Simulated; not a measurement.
# NbC, space group P6_3/mmc: a phonon calculation by linear response

With the program, Python API.

At the Python prompt:
```pycon
>>> from pathlib import Path
>>> import dft as az
>>> import numpy as np
>>> FUNCTIONAL = "pbesol"
>>> CUTOFF = 530
>>> OCCUPATIONS = "Gaussian"
>>> SIGMA = 0.2
>>> KMESH = (12, 12, 6)
>>> vectors = np.array([
...     [3.13617385, 0.0, 0.0],
...     [-1.56808692, 2.71600622, 0.0],
...     [0.0, 0.0, 5.366184],
... ])
>>> crystal = (
...     az.Lattice.of(vectors)
...     .atom("Nb", (2 / 3, 1 / 3, 0.75))
...     .atom("Nb", (1 / 3, 2 / 3, 0.25))
...     .atom("C", (0.0, 0.0, 0.0))
...     .atom("C", (0.0, 0.0, 0.5))
... )
>>> len(crystal.resolved().sites)
4
>>> calculation = crystal.calculation()
>>> calculation = calculation.functional(FUNCTIONAL)
>>> calculation = calculation.basis(CUTOFF).accuracy("medium")
>>> calculation = calculation.occupations(OCCUPATIONS, width=SIGMA)
>>> calculation = calculation.kpoints(*KMESH)
>>> calculation = calculation.phonons("dfpt", points=[(0, 0, 0), (0.5, 0, 0), (0.5, 0, 0.5)])
>>> done = calculation.run(runs_dir="runs")

>>> ph = done.phonons
>>> for q in ph.qpoints:
...     print("q =", np.round(q.q_frac, 3), "1/cm:", " ".join(f"{w:.1f}" for w in q.omega_inv_cm))
...
q = [0. 0. 0.] 1/cm: -0.0 -0.0 -0.0 162.8 162.8 208.0 451.0 512.2 512.2 514.3 514.3 686.9
q = [0.5 0.  0. ] 1/cm: 119.1 135.8 182.5 189.3 194.3 257.6 441.1 493.4 497.2 502.3 598.9 673.5
q = [0.5 0.  0.5] 1/cm: 149.1 149.1 190.8 190.8 237.0 237.0 507.1 507.1 554.4 554.4 585.2 585.2
```

What to keep in mind:
- The settings weren't tested for convergence.
- The cell isn't relaxed first, so the values belong to this volume.
- This cell is a computed structure, which may not be the phase found in nature.
- The structure is taken as given; imaginary modes can come from an unrelaxed or unstable start. Phonons of metals also depend on mesh and smearing.
- Run time: 5.6 min on 1 thread of Arm Neoverse V2, on a shared host, peak memory 1.6 GiB.

(Lines on the test bed's own set-up are left out of the output.)
